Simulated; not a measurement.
How much do the gradients of Th4H15 depend on the method?

Cell: a structure deposited in the COD, ions relaxed with PBE at fixed cell.

```xyz
38
Lattice="-4.5550 4.5550 4.5550 4.5550 -4.5550 4.5550 4.5550 4.5550 -4.5550" Properties=species:S:1:pos:R:3 pbc="T T T"
Th    1.8958    1.8958    1.8958
Th   -0.3817    0.3817    4.9367
Th   -1.8958    2.6592    1.8958
Th    4.9367   -0.3817    0.3817
Th    1.8958   -1.8958    2.6592
Th    4.1733    4.1733    4.1733
Th    2.6592    1.8958   -1.8958
Th    0.3817    4.9367   -0.3817
H     3.4116    2.0183    3.6935
H     4.2958    3.4209   -1.4160
H     5.6984    2.5367    3.6935
H     4.8142    1.1341   -1.4160
H    -1.1434    2.5367    5.4165
H    -0.2592    1.1341    1.4160
H     1.1434    2.0183    5.4165
H     0.2592    3.4209    1.4160
H     3.6935    3.4116    2.0183
H    -1.4160    4.2958    3.4209
H     3.6935    5.6984    2.5367
H    -1.4160    4.8142    1.1341
H     5.4165   -1.1434    2.5367
H     1.4160   -0.2592    1.1341
H     5.4165    1.1434    2.0183
H     1.4160    0.2592    3.4209
H     1.1341   -1.4160    4.8142
H     2.0183    3.6935    3.4116
H     3.4209   -1.4160    4.2958
H     2.5367    3.6935    5.6984
H     1.1341    1.4160   -0.2592
H     2.0183    5.4165    1.1434
H     3.4209    1.4160    0.2592
H     2.5367    5.4165   -1.1434
H     3.4162    0.0000    2.2775
H     2.2775    3.4162    0.0000
H     1.1387    0.0000    6.8325
H     6.8325    1.1387    0.0000
H     0.0000    2.2775    3.4162
H     0.0000    6.8325    1.1387
```

Atoms are numbered from 1 in the order listed; like atoms form one site, named after its first atom.

First run. Computed with an electronic-structure code: DFT, PBE, plane waves and PAW, scalar-relativistic, 420 eV cutoff, Γ-centred 5×5×5 k-points, Fermi–Dirac smearing 0.05 eV.

```json
{"site": "Th", "atom": "1", "V_zz (10²¹ V/m²)": "-8.45", "η": "0.00"}
{"site": "H9", "atom": "9", "V_zz (10²¹ V/m²)": "-0.48", "η": "0.25"}
{"site": "H33", "atom": "33", "V_zz (10²¹ V/m²)": "0.048", "η": "0.00"}
```

Second run. The same atoms and settings, except that the functional is r2SCAN and the cutoff is 500 eV.

Problem. Given the first result, estimate the second.

Solution. 

```
site  atom   V_zz     η  change of V_zz
  Th     1  -8.38  0.00           +0.07
  H9     9  -0.48  0.25            0.00
 H33    33  0.055  0.00           +0.01
```

The largest change of V_zz is on Th, from -8.45 to -8.38. In per cent, |V_zz| changes by -1 on Th (all sites that start above 2).

The run finds no gap above 0.1 eV (a metal, or nearly one), so the gradients can move by 10 % or more with the k-mesh. Spin–orbit coupling is left out, which shifts gradients on Th by tens of per cent.

Of two timed runs behind this (inputs of 38 atoms), the shorter needed 60 s of wall time and the longer 2.1 min, on one thread of Intel Xeon 6975P-C (Granite Rapids). Launch command: `dft run input.yaml --threads 1 --pin off --max-ram 3072MiB --backend cpu --events-out ev --progress --plain --runs-dir out`. The hosts were shared, so the times are rough. The program was a development build.
